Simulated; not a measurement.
Energy against total moment in NiB2Mo2

System: NiB2Mo2, a measured crystal structure (space group Immm); the cell holds 5 atoms. Source: COD entry 1510766, which need not be the ambient phase.

```xyz
5
Lattice="-1.5900 2.2750 3.5350 1.5900 -2.2750 3.5350 1.5900 2.2750 -3.5350" Properties=species:S:1:pos:R:3 pbc="T T T"
Ni    0.0000    0.0000    0.0000
Mo    1.5900    0.0000    2.1210
Mo    0.0000    2.2750    1.4140
B     0.0000    0.9100    3.5350
B     1.5900    1.3650    0.0000
```

Site labels below count the atoms in this order, from 1.

Computed with DFT, PBE, PAW, plane waves, scalar-relativistic (development build ahead of 0.2.0).

| Item | Value |
| --- | --- |
| Plane-wave cutoff | 420 eV |
| k-point mesh | 6×7×8 (Γ-centred) |
| Occupations | Gaussian smearing, 0.05 eV |

Moments by site are taken inside atomic spheres; the rest lies between them.

For a metal this mesh leaves errors of several meV/atom. The mesh has less symmetry than the lattice, which lowers the symmetry of the run.

The total moment of the cell is held fixed (separate Fermi levels for the two spins), shared at the start among the Ni, Mo atoms with one sign; no search for lower states follows. Energies are free energies per cell above the lowest run, the runs with a free moment included. Each row is one local solution, which need not be the lowest state at that M. The run at M = 0 starts without moments and gives the spin-unpolarised solution; a state with cancelling moments wasn't tried, and may lie lower.

The run at M = 4.00 μB took 33 s on 2 threads of Arm Neoverse V2 (shared host), peak memory 0.73 GiB.

```tsv
fixed M (μB/cell)	F − F(lowest) (meV/cell)	moments of Ni1 Mo2 Mo3 (μB)
0.00	0	0.00 0.00 0.00
2.00	?	?
4.00	2633	1.01 0.95 0.95
6.00	5377	1.23 1.47 1.47
8.00	9166	1.34 1.93 1.93
```

Q: Fill in the row for M = 2.00 μB.

A: 730 meV; moments Ni1 0.58, Mo2 0.47, Mo3 0.47 μB.

With the constraint released: “parallel moments scaled by 0.1, free total moment [Ni1 0.20, Mo2 0.20, Mo3 0.20 μB]” ends at 0.00 μB, 0 meV; “parallel moments, free total moment [Ni1 2.00, Mo2 2.00, Mo3 2.00 μB]” ends at 0.00 μB, 0 meV.
